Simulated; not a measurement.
# B2W (P6/mmm): further runs

Runs on B2W. Level: PBEsol. Tasks: band structure.

All numbers are computed with an electronic-structure code; they aren't measurements. Logs are shortened: lines on timing, memory, paths and dates and some standing lists are left out, and cuts for length are marked.

### 1 The structure

Symmetry: P6/mmm, No. 191, hexagonal system. The conventional cell has a = 3.020 Å, b = 3.020 Å, c = 3.050 Å, α = 90.00°, β = 90.00°, γ = 120.00°. Around W (site symmetry 6/mmm) lie 12 B at 2.32 Å. B (site symmetry -6m2) is surrounded by 3 B at 1.74 Å.

### 2 Band structure, PBEsol

Contents of input.yaml:

```yaml
crystal:
  lattice:
    - [3.02, 0.0, 0.0]
    - [-1.51, 2.6153967194, 0.0]
    - [0.0, 0.0, 3.05]
  atoms:
    - { symbol: W, position: [0.0, 0.0, 0.0] }
    - { symbol: B, position: [0.6666666667, 0.3333333333, 0.5] }
    - { symbol: B, position: [0.3333333333, 0.6666666667, 0.5] }
kpoints:
  mp_grid: { grid: [10, 10, 9] }
  band_path:
    path:
      - [0.0, 0.0, 0.0]
      - [0.5, 0.0, 0.0]
      - [0.3333333333, 0.3333333333, 0.0]
      - [0.0, 0.0, 0.0]
      - [0.0, 0.0, 0.5]
      - [0.5, 0.0, 0.5]
      - [0.3333333333, 0.3333333333, 0.5]
      - [0.0, 0.0, 0.5]
    npoints: 8
scf:
  occupations: { method: fermi_dirac, width: 0.05 }
hamiltonian:
  xc: pbesol
  pseudopotentials: { kind: all_electron, lapw: { basis_error: 0.002 } }
output:
  forces: true
  stress: true
  eigenvalues: true
```

Potentials or basis: all-electron LAPW, scalar-relativistic.

The run is started by

```sh
dft run input.yaml --threads 2 --pin off --max-ram 8192MiB --backend cpu --events-out ev --progress --plain --runs-dir out
```

Output:

```text
Warning: RAYON_NUM_THREADS=2 ignored (pool sized by the plan → 2); use --threads N
LAPW: plane waves up to 8.650 Å⁻¹, error target 2.0e-3 eV per atom; small_component_spin mean_spin; B in spheres of 0.872 Å, 5 of its electrons in bands, Dirac shells []; W in spheres of 1.334 Å, 44 of its electrons in bands, Dirac shells [] (how accurate: hamiltonian.pseudopotentials.lapw.basis_error, Limitations)
Engine: dft, aarch64-unknown-linux-gnu
Pseudopotentials: kind: all_electron
Pseudopotential: W, LAPW, valence charge 44, lapw/all_electron/scalar/gaussian/W, Koelling and Harmon's equation, gaussian nucleus
Pseudopotential: B, LAPW, valence charge 5, lapw/all_electron/scalar/gaussian/B, Koelling and Harmon's equation, gaussian nucleus
Functional definition: PBEsol
  exchange = pbesol_x
  correlation = pbesol_c
Crystal: 3 atoms, lattice volume = 24.090 Å³
Basis set: ecut = 285.0897421649069 eV, 255 PW (Γ), exchange–correlation at level 2
Bands: 33, of which v1, the nominal top of the filled ones, is band 27 counted from 1 (26 counted from 0)
Symmetry: 24 space group operations
Space group: P6/mmm (ITA 191), of the structure as read, at distance tolerance 2.9e-5 Å
k-points: 70 of 900
Non-local potential: W, projectors of the file, none
Non-local potential: B, projectors of the file, none
Initial density: superposition of atomic densities (chi_scale 0.1, normalization cell, long waves kept (reshape's long-wave potential 0.00 eV rms))
Initial wavefunctions: plane waves of lowest kinetic energy (no species holds an atomic orbital)
Functional: x = pbesol(κ = 0.804, μ = 0.12345679012345678), c = pbesol(β = 0.046)
iter 1 solved again at ethr=7.84e-3 eV; its pass at ethr=1.00e-1 eV (dr2=4.23e0 eV) is discarded
SCF iter   1: F=—  HF=-440421.720758 eV  |F-HF|=—  |Δ(HF+E_count)|=         —  Δρ=1.03e-1  dr2=4.23e0  ethr=7.84e-3  ⟨swp⟩=2.0  Hψ=14649  notcnv=0
preconditioner: auto → none  [metal: Δε(μ)=0.094 eV  Ē_g=26.621 eV  σ=0.050 eV  W_gap=0.43  n_scr=8 (ndim 8)  ℏωp=42.8 eV  f_vac=0.000  D(μ)=0.61/eV (n_scr^D=2)  sad-step TF]
SCF iter   2: F=—  HF=-440420.241182 eV  |F-HF|=—  |Δ(HF+E_count)|=    1.48e0  Δρ=3.39e-2  dr2=4.62e-1  ethr=7.84e-3  ⟨swp⟩=2.9  Hψ=6457  notcnv=0
iter 3 solved again at ethr=1.29e-5 eV; its pass at ethr=8.55e-4 eV (dr2=6.98e-3 eV) is discarded
SCF iter   3: F=—  HF=-440420.081015 eV  |F-HF|=—  |Δ(HF+E_count)|=   1.60e-1  Δρ=7.90e-3  dr2=6.98e-3  ethr=1.29e-5  ⟨swp⟩=2.0  Hψ=12066  notcnv=0
SCF iter   4: F=—  HF=-440420.071269 eV  |F-HF|=—  |Δ(HF+E_count)|=   9.75e-3  Δρ=3.46e-3  dr2=1.36e-3  ethr=1.29e-5  ⟨swp⟩=2.0  Hψ=6541  notcnv=0
SCF iter   5: F=—  HF=-440420.066523 eV  |F-HF|=—  |Δ(HF+E_count)|=   4.75e-3  Δρ=1.04e-3  dr2=1.05e-4  ethr=2.53e-6  ⟨swp⟩=2.2  Hψ=6559  notcnv=0  defer=1
SCF iter   6: F=—  HF=-440420.066481 eV  |F-HF|=—  |Δ(HF+E_count)|=   4.17e-5  Δρ=1.34e-4  dr2=2.18e-6  ethr=1.94e-7  ⟨swp⟩=2.0  Hψ=6540  notcnv=0
SCF iter   7: F=—  HF=-440420.066482 eV  |F-HF|=—  |Δ(HF+E_count)|=   9.10e-7  Δρ=3.34e-5  dr2=2.65e-7  ethr=4.04e-9  ⟨swp⟩=3.0  Hψ=6720  notcnv=0
SCF iter   8: F=-440420.066482 eV  HF=-440420.066482 eV  |F-HF|=1.92e-9  |Δ(HF+E_count)|=   4.96e-8  Δρ=3.70e-6  dr2=1.17e-9  ethr=4.90e-10  ⟨swp⟩=3.0  Hψ=6773  notcnv=0
SCF 1 converged in 8 iterations: F = -440420.066482 eV  dr2 = 1.17e-9
NSCF: frozen V_eff on 57 k-points
SCF converged after 8 iterations
Free energy (F): -440420.066482 eV
Harris-Foulkes:  -440420.066482 eV  (|F-HF|=1.92e-9)
Internal energy: -440420.057005 eV  (E = F + TS)
E sigma→0 (E₀):  -440420.061744 eV
Entropy (-TS):   -0.009476 eV (-3.159 meV/atom)
Fermi energy:    27.261854 eV
--- Per-component energies (eV) ---
  E_band       = -4954.316553
  E_kinetic    = 493047.210696
  E_xc         = -8925.410718
  E_electrostatic = -924541.856984  (all electrons and nuclei)
  E_smearing   = -0.009476  (= −TS)
  E_closure    = 0.000000  (closes the sum)
  E_atoms      = -440393.422560  (free atoms, spherical and without spin; not in F)
  Σ components = -440420.066482   (vs F -440420.066482, Δ=0.00e0)
  Basis errors (estimates in eV, not in F): energy 7.3e-4 per atom: plane waves 6.8e-4 (3.6e-4 summed), levels above the bands 3.4e-61, relativity 3.1e-8, radial functions 5.5e-5, core shells 6.1e-8; eigenvalues (radial functions only) 5.6e-6; not estimated: angular momenta, meshes, grids; target (lapw.basis_error) 2.0e-3; muffin-tin radii B 0.872 Å, W 1.334 Å
--- Forces (eV/Å), atoms counted from 1 ---
  atom   1  W      0.00000000     0.00000000     0.00000000
  atom   2  B     -0.00000000     0.00000000     0.00000000
  atom   3  B      0.00000000    -0.00000000    -0.00000000
  max |Σ_I F_I| component: 1.85e-17 eV/Å
--- Stress (GPa, compression-positive) ---
       24.709402      -0.000000      -0.000000
       -0.000000      24.709402      -0.000000
       -0.000000      -0.000000      39.313298
  P = ⅓ Tr σ = 29.5774 GPa (295.774 kbar)
--- Band table (eV; the first three rows and the last of 70) ---
  k-point 0: bands = ["-391.3111", "-391.2943", "-391.2943", "-206.5945", "-206.5898", "-206.5898", "-206.5768", "-206.5768", "-146.2280", "-146.2097", "-47.8141", "-12.1899", "-11.9272", "-11.9272", "-1.9749", "-1.9735", "-1.9735", "-1.9683", "-1.9683", "-1.9630", "-1.9313", "10.5063", "20.9703", "20.9703", "21.0423", "23.5431", "27.6392", "27.6392", "30.6315", "30.6315", "30.7399", "30.7399", "30.9967"]
  k-point 1: bands = ["-391.3111", "-391.2943", "-391.2943", "-206.5945", "-206.5898", "-206.5898", "-206.5768", "-206.5768", "-146.2280", "-146.2097", "-47.8121", "-12.2424", "-11.9225", "-11.9225", "-1.9767", "-1.9723", "-1.9723", "-1.9688", "-1.9688", "-1.9630", "-1.9313", "10.7639", "20.4559", "21.1470", "21.1470", "23.9956", "26.6190", "26.6190", "30.0249", "30.0249", "30.9442", "32.1475", "32.1475"]
  k-point 2: bands = ["-391.3111", "-391.2943", "-391.2943", "-206.5945", "-206.5898", "-206.5898", "-206.5768", "-206.5768", "-146.2280", "-146.2097", "-47.8070", "-12.3735", "-11.9105", "-11.9105", "-1.9810", "-1.9702", "-1.9702", "-1.9694", "-1.9694", "-1.9630", "-1.9312", "11.4937", "19.1350", "21.6735", "21.6735", "25.0878", "25.1991", "25.1991", "28.5791", "28.5791", "30.8156", "34.6914", "34.6914"]
  k-point 69: bands = ["-391.3111", "-391.2943", "-391.2943", "-206.5945", "-206.5898", "-206.5898", "-206.5768", "-206.5768", "-146.2200", "-146.2177", "-47.7567", "-12.4725", "-12.3456", "-12.2341", "-1.9791", "-1.9724", "-1.9703", "-1.9688", "-1.9658", "-1.9555", "-1.9420", "14.9867", "15.9319", "19.6888", "20.9411", "21.0755", "29.0110", "31.0273", "31.1590", "31.6399", "32.9110", "32.9653", "36.0046"]
```

Run time: 8.8 s. Hardware: 2 threads of Arm Neoverse V2, shared host; peak memory 0.37 GiB.

Results:

```
Free energy             : -440420.0665 eV
Pressure                : 29.6 GPa
Band gap along the path : none (metal or under the smearing width)
```

Levels at the corners of the path, in eV from the Fermi level:
```tsv
point	band 25	band 26	band 27	band 28	band 29	band 30
Γ	-6.22	-3.72	0.38	0.38	3.37	3.37
M	-6.43	-5.50	-0.65	1.43	1.51	2.31
K	-4.91	-4.91	-0.98	-0.98	-0.53	7.78
Γ	-6.22	-3.72	0.38	0.38	3.37	3.37
A	-3.72	-2.96	-2.96	-2.71	-2.71	0.78
L	-8.05	-5.08	2.07	2.12	3.23	5.16
H	-6.20	-6.20	1.78	3.52	4.94	4.94
A	-3.72	-2.96	-2.96	-2.71	-2.71	0.78
```

Caveat: the pressure on the cell as given is tens of GPa; spin-orbit coupling is left out, which moves the levels of the heavy elements.

### 3 Band structure, PBEsol

input.yaml: that of step 2 with these lines changed.

```diff
@@ -26,3 +26,6 @@
   xc: pbesol
-  pseudopotentials: { kind: all_electron, lapw: { basis_error: 0.002 } }
+  pseudopotentials:
+    kind: all_electron
+    lapw: { basis_error: 0.002 }
+    relativity: none
 output:
```

Potentials or basis: all-electron LAPW, non-relativistic.

The run is started by

```sh
dft run input.yaml --threads 2 --pin off --max-ram 8192MiB --backend cpu --events-out ev --progress --plain --runs-dir out
```

Output:

```text
Warning: RAYON_NUM_THREADS=2 ignored (pool sized by the plan → 2); use --threads N
LAPW: plane waves up to 8.650 Å⁻¹, error target 2.0e-3 eV per atom; B in spheres of 0.872 Å, 5 of its electrons in bands, Dirac shells []; W in spheres of 1.322 Å, 44 of its electrons in bands, Dirac shells [] (how accurate: hamiltonian.pseudopotentials.lapw.basis_error, Limitations)
[... 2 set-up lines as earlier in the session ...]
Pseudopotential: W, LAPW, valence charge 44, lapw/all_electron/none/W, Schrödinger's equation, point nucleus
Pseudopotential: B, LAPW, valence charge 5, lapw/all_electron/none/B, Schrödinger's equation, point nucleus
[... 3 set-up lines as earlier in the session ...]
Crystal: 3 atoms, lattice volume = 24.090 Å³
Basis set: ecut = 285.0999918363008 eV, 255 PW (Γ), exchange–correlation at level 2
Bands: 33, of which v1, the nominal top of the filled ones, is band 27 counted from 1 (26 counted from 0)
[... 2 set-up lines as earlier in the session ...]
[... 32 lines left out ...]
  E_closure    = 0.000000  (closes the sum)
  E_atoms      = -417315.114536  (free atoms, spherical and without spin; not in F)
  Σ components = -417342.191318   (vs F -417342.191318, Δ=0.00e0)
  Basis errors (estimates in eV, not in F): energy 7.6e-4 per atom: plane waves 7.0e-4 (3.7e-4 summed), levels above the bands 8.8e-64, relativity 0.0e0, radial functions 6.4e-5, core shells 9.1e-7; eigenvalues (radial functions only) 7.8e-6; not estimated: angular momenta, meshes, grids; target (lapw.basis_error) 2.0e-3; muffin-tin radii B 0.872 Å, W 1.322 Å
--- Forces (eV/Å), atoms counted from 1 ---
  atom   1  W      0.00000000     0.00000000     0.00000000
  atom   2  B     -0.00000000     0.00000000     0.00000000
  atom   3  B      0.00000000    -0.00000000    -0.00000000
  max |Σ_I F_I| component: 1.23e-31 eV/Å
--- Stress (GPa, compression-positive) ---
       40.224486      -0.000000      -0.000000
       -0.000000      40.224486      -0.000000
       -0.000000      -0.000000      57.804492
  P = ⅓ Tr σ = 46.0845 GPa (460.845 kbar)
--- Band table (eV; the first three rows and the last of 70) ---
  k-point 0: bands = ["-361.8614", "-361.8434", "-361.8434", "-208.7598", "-208.7525", "-208.7525", "-208.7402", "-208.7402", "-145.9814", "-145.9631", "-32.6272", "-9.1271", "-9.1267", "-9.1267", "-9.1148", "-9.1148", "-9.1064", "-9.0893", "-8.4960", "-8.1527", "-8.1527", "11.7772", "20.9912", "20.9912", "21.0924", "24.0884", "27.3070", "27.3070", "30.5038", "30.5038", "31.1302", "31.1859", "31.1859"]
  k-point 1: bands = ["-361.8614", "-361.8434", "-361.8434", "-208.7598", "-208.7525", "-208.7525", "-208.7402", "-208.7402", "-145.9814", "-145.9631", "-32.6208", "-9.1275", "-9.1258", "-9.1258", "-9.1150", "-9.1150", "-9.1064", "-9.0893", "-8.5719", "-8.1462", "-8.1462", "12.0262", "20.7733", "21.1659", "21.1659", "24.3395", "26.4211", "26.4211", "29.9128", "29.9128", "31.0766", "32.4483", "32.4483"]
  k-point 2: bands = ["-361.8614", "-361.8434", "-361.8434", "-208.7598", "-208.7525", "-208.7525", "-208.7402", "-208.7402", "-145.9814", "-145.9631", "-32.6045", "-9.1289", "-9.1237", "-9.1237", "-9.1156", "-9.1156", "-9.1064", "-9.0892", "-8.7599", "-8.1297", "-8.1297", "12.7147", "19.8673", "21.6866", "21.6866", "25.0678", "25.0678", "25.1791", "28.4969", "28.4969", "30.9454", "34.8851", "34.8851"]
  k-point 69: bands = ["-361.8614", "-361.8434", "-361.8434", "-208.7598", "-208.7525", "-208.7525", "-208.7402", "-208.7402", "-145.9734", "-145.9711", "-32.4506", "-9.1374", "-9.1225", "-9.1217", "-9.1145", "-9.1133", "-9.1031", "-9.0957", "-8.8761", "-8.7283", "-8.5752", "15.1154", "16.0389", "20.3669", "21.2561", "21.6348", "28.7063", "30.9795", "31.4065", "32.6110", "32.9558", "34.1873", "36.2678"]
```

It took 8.7 s on 2 threads of Arm Neoverse V2, shared host; peak memory 0.36 GiB.

What came out:

- Free energy: -417342.1913 eV
- Pressure: 46.1 GPa
- Band gap along the path: none (metal or under the smearing width)

Levels at the corners of the path, in eV from the Fermi level:
| point | band 24 | band 25 | band 26 | band 27 | band 28 | band 29 | band 30 | band 31 |
| --- | --- | --- | --- | --- | --- | --- | --- | --- |
| Γ | -6.23 | -6.13 | -3.13 | 0.08 | 0.08 | 3.28 | 3.28 | 3.91 |
| M | -6.41 | -6.40 | -5.08 | -0.88 | 1.14 | 1.83 | 2.20 | 6.36 |
| K | -9.82 | -4.91 | -4.91 | -1.07 | -1.07 | -0.53 | 7.64 | 7.64 |
| Γ | -6.23 | -6.13 | -3.13 | 0.08 | 0.08 | 3.28 | 3.28 | 3.91 |
| A | -3.79 | -3.79 | -2.86 | -2.86 | -2.77 | -2.77 | 0.69 | 3.48 |
| L | -8.09 | -7.62 | -4.11 | 1.72 | 1.83 | 3.69 | 5.25 | 5.79 |
| H | -6.71 | -5.74 | -5.74 | 1.55 | 4.79 | 4.79 | 4.97 | 4.97 |
| A | -3.79 | -3.79 | -2.86 | -2.86 | -2.77 | -2.77 | 0.69 | 3.48 |

Caveat: the pressure on the cell as given is tens of GPa; relativity is left out, which matters for the heavier elements; spin-orbit coupling is left out, which moves the levels of the heavy elements.

(Continued in part 2 of 2.)
